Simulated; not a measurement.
Superlattices of relaxed bulk Ti3AlC (Pm-3m, 14.60 Å³/atom, gap on the mesh 0.00 eV) and Ti3AlN in the same structure; m/n counts planes of the exchanged element, first for Ti3AlC. Cell and atoms are relaxed, and the formation energy counts from both relaxed end members. The symmetry kept rules out tilted octahedra and polar shifts, which can change energies and order.

Method: DFT PBE, scalar-relativistic, plane waves, PAW.

Cutoff 420 eV; k points 6×6×6 on the computed 15-atom cell (Γ-centred); Gaussian smearing, width 0.10 eV; no spin polarisation.

Start (1/2 along [111]):

```yaml
crystal:
  lattice:
    - [5.86075, 0.00000, 0.00000]
    - [-2.93038, 5.07556, 0.00000]
    - [0.00000, 0.00000, 7.17792]
  atoms:
    - { symbol: Ti, position: [0.00000, 0.50000, 0.00000] }
    - { symbol: Ti, position: [0.66667, 0.83333, 0.33333] }
    - { symbol: Ti, position: [0.33333, 0.16667, 0.66667] }
    - { symbol: Ti, position: [0.50000, 0.00000, 0.00000] }
    - { symbol: Ti, position: [0.16667, 0.33333, 0.33333] }
    - { symbol: Ti, position: [0.83333, 0.66667, 0.66667] }
    - { symbol: Ti, position: [0.50000, 0.50000, 0.00000] }
    - { symbol: Ti, position: [0.83333, 0.16667, 0.66667] }
    - { symbol: Ti, position: [0.16667, 0.83333, 0.33333] }
    - { symbol: Al, position: [0.00000, 0.00000, 0.00000] }
    - { symbol: Al, position: [0.66667, 0.33333, 0.33333] }
    - { symbol: Al, position: [0.33333, 0.66667, 0.66667] }
    - { symbol: C, position: [0.33333, 0.66667, 0.16667] }
    - { symbol: N, position: [0.00000, 0.00000, 0.50000] }
    - { symbol: N, position: [0.66667, 0.33333, 0.83333] }
```

Task: Give the relaxed structure and its energy.

Result: The free energy falls by 1 meV/atom.

| Property | Result |
| --- | --- |
| formation energy (meV/atom) | -0.2 |
| volume (Å³/atom) | 14.23 |
| gap on the mesh (eV) | 0 |

Relaxed structure:
```
Ti Al C N
1.0
     5.85925    0.00000    0.00000
    -2.92963    5.07426    0.00000
     0.00000    0.00000    7.17937
Ti Al C N
9 3 1 2
Direct
  0.99845 0.49922 0.99845
  0.66822 0.83411 0.33488
  0.33333 0.16667 0.66667
  0.50078 0.00155 0.99845
  0.16589 0.33178 0.33488
  0.83333 0.66667 0.66667
  0.50078 0.49922 0.99845
  0.83333 0.16667 0.66667
  0.16589 0.83411 0.33488
  0.00000 0.00000 0.00089
  0.66667 0.33333 0.33244
  0.33333 0.66667 0.66667
  0.33333 0.66667 0.16667
  0.00000 0.00000 0.50170
  0.66667 0.33333 0.83164
```

Spin polarisation was left out, and a magnetic state may lie lower.

Small energy differences in metals hang on the k mesh (about 10 mJ/m² or 1 to 2 meV/atom on the mesh of the relaxation).

Time: 56 s on 2 threads of Intel(R) Xeon(R) 6975P-C (Granite Rapids), with other jobs on the host, peak memory 0.9 GiB.